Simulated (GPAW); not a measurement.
Runs of GPAW 26.7.0 on SiC. It takes space group P6_3mc (No. 186, hexagonal). Conventional cell: a = 3.076 Å, b = 3.076 Å, c = 10.071 Å, α = 90.00°, β = 90.00°, γ = 120.00°. Around Si (site symmetry 3m) lie 4 C at 1.88 to 1.89 Å. Si (site symmetry 3m) is surrounded by 4 C at 1.88 to 1.89 Å. Around C (site symmetry 3m) lie 4 Si at 1.88 to 1.89 Å. C (site symmetry 3m) is surrounded by 4 Si at 1.88 to 1.89 Å. The cell is a database's computed one.

```tsv
task	level	potentials or basis	cell	k mesh	cutoff (eV)	smearing	maxiter	kernel	eta	response ecut	scissors	other keys	mesh quality	gap on the mesh (eV)	pressure (GPa)	largest force (eV/Å)
single point	RPBE	the program's PAW data sets (release 1.2.1) made for this functional, pw	as given	8 × 8 × 2	650	fermi-dirac 0.01 eV	150	-	-	-	-	-	not flagged	2.23	8.6	0.01
optical spectrum	RPBE	the program's PAW data sets (release 1.2.1) made for this functional, pw	as given	8 × 8 × 2	650	fermi-dirac 0.001 eV	150	ALDA	0.05 eV	50 eV	0 eV	-	not flagged	2.23	-	-
relaxation of cell and atoms	PBEint	PAW data sets generated in the run's folder for this functional, pw	relaxed	6 × 6 × 2	800	fermi-dirac 0.05 eV	150	-	-	-	-	-	coarse	(a)	0.0	0.02
energy-loss spectrum	RPBE	the program's PAW data sets (release 1.2.1) made for this functional, pw	as given	8 × 8 × 2	650	fermi-dirac 0.05 eV	75	ALDA	0.05 eV	40 eV	-	several, not listed	coarse	2.23	-	-
band structure	vdW-DF-cx	GPAW PAW data sets (gpaw-data 1.2.1), pw	as given	6 × 6 × 2	800	fermi-dirac 0.05 eV	150	-	-	-	-	-	coarse	2.19	-	0.01
dielectric tensor	RPBE	the program's PAW data sets (release 1.2.1) made for this functional, pw	as given	8 × 8 × 2	650	fermi-dirac 0.05 eV	75	-	-	30 eV	-	several, not listed	coarse	2.23	-	-
```

Alike in all rows: no spin polarisation.

Estimate the missing entries.

(a) 2.09.

Caveats: some runs use coarse meshes; the long-wavelength limit can be off by a per cent or two (some runs); an odd mesh through Γ misses points on the zone boundary, where band edges often lie (some runs); the cutoff is short for stress and forces, so pressures can be off by a GPa or more (some runs); spectra need much finer meshes, so this one isn't converged (some runs); these spectra lack excitons (some runs); the real-space grid changes only in steps as the cell moves (some runs); the highest transitions drop out of the frequency grid (some runs).

Runs at the PBE level aren't shown here.

Run times: 6 timed runs behind this (inputs of 8 atoms) took 34 s to 14 min of wall time each (median 5.7 min), on one thread of Arm Neoverse V1 or Arm Neoverse V2. For example: RPBE single point, 34 s; PBEint cell relaxation, 2.3 min; vdW-DF-cx band structure, 5.1 min. The times give a sense of scale, and aren't a controlled comparison. The hosts were shared with other jobs, which can slow a run.
